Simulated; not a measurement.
**Debugging a calculation of BaAlSi**

Intended: BaAlSi, PBE, plane waves and PAW. The input:

```yaml
crystal:
  lattice:
    - [4.307614419, 0.0, 0.0]
    - [-2.1538072095, 3.7305035166, 0.0]
    - [0.0, 0.0, 5.22585497]
  atoms:
    - { symbol: Ba, position: [0.0, 0.0, 0.0] }
    - { symbol: Al, position: [0.6666666667, 0.3333333333, 0.5] }
    - { symbol: Si, position: [0.3333333333, 0.6666666667, 0.5] }
basis:
  ecutwfc: 420
kpoints:
  mp_grid: { grid: [12, 12, 8] }
hamiltonian:
  xc: pbe
scf:
  occupations: { method: gaussian, width: 0.1 }
  max_iter: 2
  convergence: { accept_max_iter: true }
  initial_density: { chi_scale: 0, normalization: atom }
output:
  forces: true
  stress: true
  eigenvalues: true
```

Output, shortened (HF is the Harris–Foulkes energy, dr2 the density residual in eV):

```text
Warning: output.stress: scf.convergence.accept_max_iter lets an SCF close with its threshold on dr2 unmet. What such a close leaves in the stress no threshold then bounds, and a free energy that looks settled does not show it. To mend it, remove scf.convergence.accept_max_iter
Pseudopotential: Ba, paw, valence charge 10, recommended cutoff 420 eV (normal)
Pseudopotential: Al, paw, valence charge 3, recommended cutoff 420 eV (normal)
Pseudopotential: Si, paw, valence charge 4, recommended cutoff 420 eV (normal)
Crystal: 3 atoms, lattice volume = 83.977 Å³
Basis set: ecut = 420 eV, 1607 PW (Γ), exchange–correlation on 60×60×72 points (8 copies of the dense FFT grid, shifted against one another)
Bands: 13, of which v1, the nominal top of the filled ones, is band 9 counted from 1 (8 counted from 0)
Symmetry: 12 space group operations
Space group: P-6m2 (ITA 187), of the structure as read, at distance tolerance 4.4e-5 Å
k-points: 95 of 1152 (time reversal used)
Initial density: superposition of atomic densities
SCF iter   1: HF=-7124.215693 eV  Δρ=2.34e-2  dr2=7.60e-1
SCF iter   2: F=-7123.968197 eV  HF=-7124.101746 eV  Δρ=1.44e-2  dr2=2.78e-1
stopped at the declared iteration budget: scf.max_iter = 2 spent with dr2 = 2.8e-1 eV against the standard gate 1.0e-7 eV (scf.convergence.accept_max_iter; the run is reported unconverged — every observable carries the unconverged density's error)
SCF 1 stopped at its iteration budget after 2 iterations (unconverged): F = -7123.968197 eV  dr2 = 2.78e-1
SCF stopped at the declared iteration budget after 2 iterations (unconverged)
Free energy (F): -7123.968197 eV
E sigma→0 (E₀):  -7123.964642 eV
Entropy (-TS):   -0.007110 eV (-2.370 meV/atom)
Fermi energy:    7.397209 eV
--- Forces (eV/Å), atoms counted from 1 ---
  atom   1  Ba     0.00000000     0.00000000     0.00000000
  atom   2  Al     0.00000000     0.00000000     0.00000000
  atom   3  Si    -0.00000000     0.00000000     0.00000000
--- Stress (GPa, compression-positive) ---
       -0.428257       0.000000       0.000000
        0.000000      -0.428257       0.000000
        0.000000       0.000000      -0.021756
  P = ⅓ Tr σ = -0.2928 GPa (-2.928 kbar)
```

**Question.** What is the cause?
A. A cutoff far under the potentials' need
B. A key that the program doesn't know
C. A functional's name that the program doesn't know
D. An unconverged density accepted at the iteration limit
E. An atom left out of the cell, with fixed occupations

**Answer.** D. The numbers come from a density that isn't self-consistent. The cure is a higher limit and no acceptance.

The change to the input (which also takes the starting density of the reference run):

```diff
 scf:
-  max_iter: 2
-  convergence: { accept_max_iter: true }
-  initial_density: { chi_scale: 0, normalization: atom }
```

Result of the mended run: a pressure of -0.15 GPa, no gap.

Of two timed runs behind this (inputs of 3 atoms; 1 unconverged or failed), the shorter lasted 5 s of wall time and the longer 6.8 s, on 2 threads (processor not recorded). The program was a development build.
